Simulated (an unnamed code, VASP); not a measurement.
Given: the input of a run of VASP 6.6.1 on GaHO2.

The input INCAR:

```
PREC = Accurate
ENCUT = 520
EDIFF = 1E-7
ISMEAR = -1
SIGMA = 0.05
LREAL = F
LASPH = T
NELM = 100
ALGO = Normal
ISIF = 2
LWAVE = F
LCHARG = F
GGA = PE
NBANDS = 36
```

File KPOINTS:

```
Automatic mesh
0
Gamma
  9 6 6
```

Contents of POSCAR:

```
GaHO2
1.0
    2.9646530700      0.0000000000      0.0000000000
    0.0000000000      4.3335555800      0.0000000000
    0.0000000000      0.0000000000      4.9000694500
Ga O H
2 4 2
Direct
   -0.0044630000      0.7810090000     -0.0001460000
    0.4928490000      0.2175890000      0.5005420000
    0.4948100000     -0.0073040000      0.8453860000
    0.0034850000      0.9874550000      0.3498400000
    0.5097010000      0.4915990000      0.1421840000
    0.0211980000      0.5035690000      0.6242440000
    0.0063110000      0.6965380000      0.5245190000
    0.4943870000      0.3049580000      0.0178620000
```

Potentials or basis: VASP PAW PBE potentials, release 64 (Ga_d, O, H).

Launch:

```bash
$ cat potpaw_PBE.64/Ga_d/POTCAR potpaw_PBE.64/O/POTCAR potpaw_PBE.64/H/POTCAR > POTCAR
$ mpirun -np 1 vasp_std > vasp.out
```

**Question.** Translate it to the unnamed code. Potentials there: unnamed-code PAW.

**Answer.** As run (the cutoff follows the program's own potentials):

Contents of input.yaml:

```yaml
crystal:
  lattice:
    - [2.96465307, 0.0, 0.0]
    - [0.0, 4.33355558, 0.0]
    - [0.0, 0.0, 4.90006945]
  atoms:
    - { symbol: Ga, position: [-0.004463, 0.781009, -0.000146] }
    - { symbol: Ga, position: [0.492849, 0.217589, 0.500542] }
    - { symbol: O, position: [0.49481, -0.007304, 0.845386] }
    - { symbol: O, position: [0.003485, 0.987455, 0.34984] }
    - { symbol: O, position: [0.509701, 0.491599, 0.142184] }
    - { symbol: O, position: [0.021198, 0.503569, 0.624244] }
    - { symbol: H, position: [0.006311, 0.696538, 0.524519] }
    - { symbol: H, position: [0.494387, 0.304958, 0.017862] }
hamiltonian:
  xc: pbe
  pseudopotentials: { kind: paw }
kpoints:
  mp_grid: { grid: [9, 6, 6] }
scf:
  occupations: { method: fermi_dirac, width: 0.05 }
output:
  forces: true
  stress: true
  eigenvalues: true
```

Potentials or basis: unnamed-code PAW.

Run with:

```console
$ dft run input.yaml --threads 4 --pin off --max-ram 10240MiB --backend cpu --events-out ev --progress --plain --runs-dir out
```

Both were run:

|  | VASP | unnamed code | unnamed code less VASP |
| --- | --- | --- | --- |
| gap on the k mesh at the Fermi level (eV) | 3.51 | 3.51 | +0.003 |
| least direct gap on the mesh (eV) | 3.52 | 3.52 | +0.004 |
| pressure (GPa) | 12.0 | 11.3 | -0.72 |
| largest component of the traceless stress (GPa) | 2.82 | 2.77 | -0.049 |
| rms of the force components (eV/Å) | 0.807 | 0.778 | -0.0281 |

Atom by atom the forces differ by 0.042 eV/Å (rms over components). The functional is the same, so the differences come from potentials, cutoffs and numerics.

Caveats: an odd mesh through Γ misses points on the zone boundary, where band edges often lie (VASP); odd divisions of the mesh miss points on the zone boundary, where band edges often lie, so the gap on the mesh can be too wide (unnamed code); the pressure holds a Pulay correction of +1.0 GPa for the finite cutoff (unnamed code).

How long it took:

|  | VASP | unnamed code |
| --- | --- | --- |
| wall time | not given | 5.8 s |
| run on | 1 core | 4 threads |
| processor | Intel Xeon 6975P-C (Granite Rapids) | Arm Neoverse V2 |
| launch command | `mpirun -np 1 vasp_std > vasp.out` | `dft run input.yaml --threads 4 --pin off --max-ram 10240MiB --backend cpu --events-out ev --progress --plain --runs-dir out` |

Each run was timed once on a host shared with other jobs, which can slow it. A time includes anything else that the run computed. The unnamed code was a development build.
